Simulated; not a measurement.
The system is Fe.

```
Fe
1.0
     0.00000    1.94174    1.96511
     1.49844    0.00000    1.96511
     1.49844    1.94174    0.00000
Fe
1
Direct
  0.00000 0.00000 0.00000
```

Program: an electronic-structure code. Alike in all runs: potentials or basis all-electron LAPW, scalar-relativistic; cell as given; k mesh 13 × 13 × 13; cutoff (eV) 316; smearing fermi-dirac 0.05 eV; basis error allowed 0.001 eV/atom.

Task: Order these runs on this cell by their pressure, lowest first.
A. level LDA; spin collinear, ferromagnetic start
B. level PBEsol; spin collinear, ferromagnetic start
C. level PBEsol; spin off
D. level r2SCAN; spin collinear, ferromagnetic start

Result: C (-29.0 GPa), A (-18.8 GPa), B (-10.5 GPa), D (6.5 GPa).

Caveats: the pressure on the cell as given is tens of GPa (some runs).

Not every run made on this cell is shown here.

Time and hardware: 4 timed runs behind this needed 8.8 to 54 s of wall time each, on 2 threads of AMD EPYC 7R43 (Zen 3) or Intel Xeon Platinum 8488C (Sapphire Rapids). The hosts were shared with other jobs. The program was a development build.
